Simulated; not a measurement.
CaSi₂: course of a relaxation

All numbers below come from DFT PBE, scalar-relativistic, plane waves, PAW. Settings: 420 eV cutoff, 12×12×10 k-mesh, Gaussian smearing of 0.10 eV, no spin polarisation.

What was changed: relaxed at -2 GPa.

Input:

```yaml
crystal:
  lattice:
    - [3.9188668009, 0.0, 0.0]
    - [-1.9594334005, 3.3938382036, 0.0]
    - [0.0, 0.0, 4.9608405532]
  atoms:
    - { symbol: Ca, position: [0.0, 0.0, 0.0] }
    - { symbol: Si, position: [0.3333333333, 0.6666666667, 0.4134678827] }
    - { symbol: Si, position: [0.6666666667, 0.3333333333, 0.5865321173] }
basis:
  ecutwfc: 420
kpoints:
  mp_grid: { grid: [12, 12, 10] }
hamiltonian:
  xc: pbe
scf:
  occupations: { method: gaussian, width: 0.1 }
output:
  forces: true
  stress: true
  eigenvalues: true
relax:
  adjacent_minimum: "off"
  f_tol: 0.008
  max_steps: 50
  cell: { stress_tol: 0.08, p_target: -2.0 }
```

F is the free energy. Steps run on the plane waves of an earlier cell, but the last one, and at times one on the way, on a freshly chosen basis, so a repeated geometry can differ a little in energy. The relaxation lowers the enthalpy F + PV at the target pressure, so F itself can rise.

Steps:

```csv
step,F − F(1) (eV),largest force component (eV/Å),V (Å³/atom),P (GPa)
1,0.0000,0.016,21.993,-1.19
2,0.0089,0.044,22.335,-1.89
3,0.0114,0.018,22.424,-1.98
4,0.0119,0.001,22.438,-1.99
5,0.0118,0.001,22.438,-1.99
```

Relaxed structure:

```yaml
crystal:
  lattice:
    - [3.91957, 0.00000, 0.00000]
    - [-1.95979, 3.39445, 0.00000]
    - [0.00000, 0.00000, 5.05949]
  atoms:
    - { symbol: Ca, position: [0.00000, 0.00000, 0.00000] }
    - { symbol: Si, position: [0.33333, 0.66667, 0.41373] }
    - { symbol: Si, position: [0.66667, 0.33333, 0.58627] }
```

The structure is trigonal, space group P-3m1 (No. 164). Conventional cell: a = 3.920 Å, b = 3.920 Å, c = 5.059 Å, α = 90.00°, β = 90.00°, γ = 120.00°. Ca (site symmetry -3m) has 6 Si at 3.08 Å as nearest neighbours. Around Si (site symmetry 3m) lie 3 Si at 2.43 Å.

The run converged. The run took about 25 core-seconds.